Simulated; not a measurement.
GaAs:

```
CELL_PARAMETERS angstrom
2.67506 0.00000 0.00000
0.00000 5.26948 0.00000
0.00000 0.00000 2.82210
ATOMIC_POSITIONS crystal
As 0.00000 0.00000 0.00061
Ga 0.00000 0.50000 0.64939
```

Measurements of this composition are mostly on another form, of space group No. 216.

| Item | Value |
| --- | --- |
| Program | unnamed code |
| Task | relaxation of cell and atoms |
| Functional | PBEsol0 |
| Potentials or basis | built-in PAW |
| Cutoff | 420 eV (not typed: the program's choice for these potentials) |
| k mesh | 5 × 3 × 5 |
| Occupations | fermi-dirac, width 0.05 eV |
| Spin | no spin polarisation |

At the start: volume 19.89 Å³/atom.

Question: How do energy, volume and symmetry change on relaxing?

Answer: It ends after 6 steps and the volume is 18.44 Å³/atom (-7.3 %); space group Pmm2 (No. 25, to 0.05 Å).

The path:
```
step  energy change (eV)  largest force (eV/Å)  volume (Å³)
   1              0.0000                0.1121        39.78
   2             -0.2126                0.0373        37.66
   3             -0.2392                0.0112        37.15
   4             -0.2399                0.0079        36.95
   5             -0.2401                0.0024        36.88
   6             -0.2387                0.0025        36.88
```

Final structure:
```
As Ga
1.0
     2.50287    0.00000    0.00000
     0.00000    5.03770    0.00000
     0.00000    0.00000    2.92475
As Ga
1 1
Direct
  0.00000 0.00000 0.99383
  0.00000 0.50000 0.65617
```

Caveat: the k mesh is coarse (spacing up to 0.47 Å⁻¹), so the values aren't converged, least of all with exact exchange; the plane-wave basis is chosen anew once the cell has moved, so the energies of steps on either side of that aren't comparable; the PAW data sets come from PBE, with cores solved anew for the run's functional, which leaves a small shift of forces and pressure.

The PBEsol0 cell relaxation behind this (2 atoms in its input) took 67 s (wall time) on one NVIDIA H100 GPU, with 2 threads of AMD EPYC 7R13 (Zen 3). The host was shared, so the time is rough. The program was a development build.
